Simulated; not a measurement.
## Ag2F: what symmetry allows forces and stress to be

```xyz
3
Lattice="2.8550 0.0000 0.0000 -1.4275 2.4725 0.0000 0.0000 0.0000 5.5397" Properties=species:S:1:pos:R:3 pbc="T T T"
Ag    1.4275    0.8242    1.7606
Ag    0.0000    1.6484    3.7790
F     0.0000    0.0000    0.0000
```

Computed with an electronic-structure code, DFT PBE, scalar-relativistic, plane waves, PAW.

Cutoff 420 eV; k points 18×18×8 on the computed 3-atom cell (Γ-centred); Gaussian smearing, width 0.10 eV; no spin polarisation.

This distorted cell has space group P-3m1, with 12 operations.

Question: Without a calculation: in which directions can each atom feel a force?

Answer: A force must be left unchanged by every operation that keeps its atom in place, so it lies in the space that those operations leave fixed. Atoms that the group maps onto each other feel forces of one size.
```json
{"atom": "Ag1", "site symmetry": "3m.", "operations at the site": "6", "equivalent to atom": "1", "allowed force (Cartesian)": "along (0.00, 0.00, 1.00)"}
{"atom": "Ag2", "site symmetry": "3m.", "operations at the site": "6", "equivalent to atom": "1", "allowed force (Cartesian)": "along (0.00, 0.00, 1.00)"}
{"atom": "F3", "site symmetry": "-3m.", "operations at the site": "12", "equivalent to atom": "3", "allowed force (Cartesian)": "none"}
```

That leaves 1 independent force component of 9. A relaxation in this cell that keeps the symmetry moves the atoms in these directions alone.

Question: And the stress tensor?

Answer: It must be invariant under the point group, which leaves 2 independent components: yz, xz, xy vanish; xx = yy.

Question: Do the computed values obey this?

Answer: Yes. Forces (eV/Å):
```
Ag1  0.000  0.000 -1.552
Ag2  0.000  0.000  1.552
F3   0.000  0.000  0.000
```

Stress (GPa, compression positive, xx yy zz yz xz xy): 22.19 22.19 28.73 0.00 0.00 0.00. The program imposes the same operations on density, forces and stress, so this confirms the analysis and is no independent test of the calculation.

Spin polarisation was left out, and a magnetic state may lie lower.

Timing: the PBE single point behind this (3 atoms in its input) took 14 s of wall time on one thread (processor not recorded). The program was a development build.
